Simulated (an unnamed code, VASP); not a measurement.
Given: the input of a run of the unnamed code on SiNi.

The input input.yaml:

```yaml
crystal:
  lattice:
    - [2.94277066, 0.0, 0.0]
    - [0.0, 3.28032554, 0.0]
    - [0.0, 0.0, 4.67744676]
  atoms:
    - { symbol: Ni, position: [0.492306, 0.499071, 0.338627], spin: 1.0 }
    - { symbol: Ni, position: [-0.003032, -0.008898, 0.654106], spin: 1.0 }
    - { symbol: Si, position: [0.501156, 0.509257, 0.844852] }
    - { symbol: Si, position: [-0.007736, 0.001457, 0.154278] }
hamiltonian:
  xc: pbe
  pseudopotentials: { kind: paw }
magnetization:
  spin_polarized: true
kpoints:
  mp_grid: { grid: [9, 8, 6] }
scf:
  occupations: { method: fermi_dirac, width: 0.05 }
output:
  forces: true
  stress: true
  eigenvalues: true
```

Potentials or basis: unnamed-code PAW.

Run with:

```sh
$ dft run input.yaml --threads 1 --pin off --max-ram 3584MiB --backend cpu --events-out ev --progress --plain --runs-dir out
```

Task: Set up the same calculation for VASP 6.6.1. Potentials there: VASP PAW PBE potentials, release 64 (Ni, Si).

Result: As run (the cutoff follows the program's own potentials):

Contents of INCAR:

```
PREC = Accurate ; ENCUT = 520
EDIFF = 1E-7 ; ISMEAR = -1
SIGMA = 0.05 ; LREAL = F
LASPH = T ; NELM = 100
ALGO = Normal ; ISIF = 2
LWAVE = F ; LCHARG = F
ISPIN = 2 ; MAGMOM = 1 1 0 0
LORBIT = 11 ; LMAXMIX = 4
GGA = PE ; NBANDS = 26
```

The input KPOINTS:

```
regular mesh
0
Gamma
  9 8 6
```

The input POSCAR:

```
SiNi
1.0
    2.9427706600      0.0000000000      0.0000000000
    0.0000000000      3.2803255400      0.0000000000
    0.0000000000      0.0000000000      4.6774467600
Ni Si
2 2
Direct
    0.4923060000      0.4990710000      0.3386270000
   -0.0030320000     -0.0088980000      0.6541060000
    0.5011560000      0.5092570000      0.8448520000
   -0.0077360000      0.0014570000      0.1542780000
```

Potentials or basis: VASP PAW PBE potentials, release 64 (Ni, Si).

The run is started by

```console
$ cat potpaw_PBE.64/Ni/POTCAR potpaw_PBE.64/Si/POTCAR > POTCAR
$ mpirun -np 1 vasp_std > vasp.out
```

Both were run:

|  | VASP | unnamed code | unnamed code less VASP |
| --- | --- | --- | --- |
| gap on the k mesh at the Fermi level (eV) | none | none | - |
| pressure (GPa) | 6.9 | 6.8 | -0.04 |
| largest component of the traceless stress (GPa) | 0.16 | 0.25 | +0.091 |
| rms of the force components (eV/Å) | 0.197 | 0.195 | -0.0020 |
| net moment per atom (μB) | 0.00 | 0.00 | 0.000 |

Atom by atom the forces differ by 0.005 eV/Å (rms over components). A gap of «none» marks a metal or a gap that the smearing closes. The two sets of potentials don't hold the same shells in valence.

Caveats: the starting moments weren't kept (unnamed code).

Cost of the runs:

- unnamed code: 60 s of wall time on 1 thread of an Intel Xeon at 2.3 GHz, started by `dft run input.yaml --threads 1 --pin off --max-ram 3584MiB --backend cpu --events-out ev --progress --plain --runs-dir out`.

Each time is that of a single run on a shared host, so it is rough. A time includes anything else that the run computed. The unnamed code was a development build. These times show the scale of the cost.
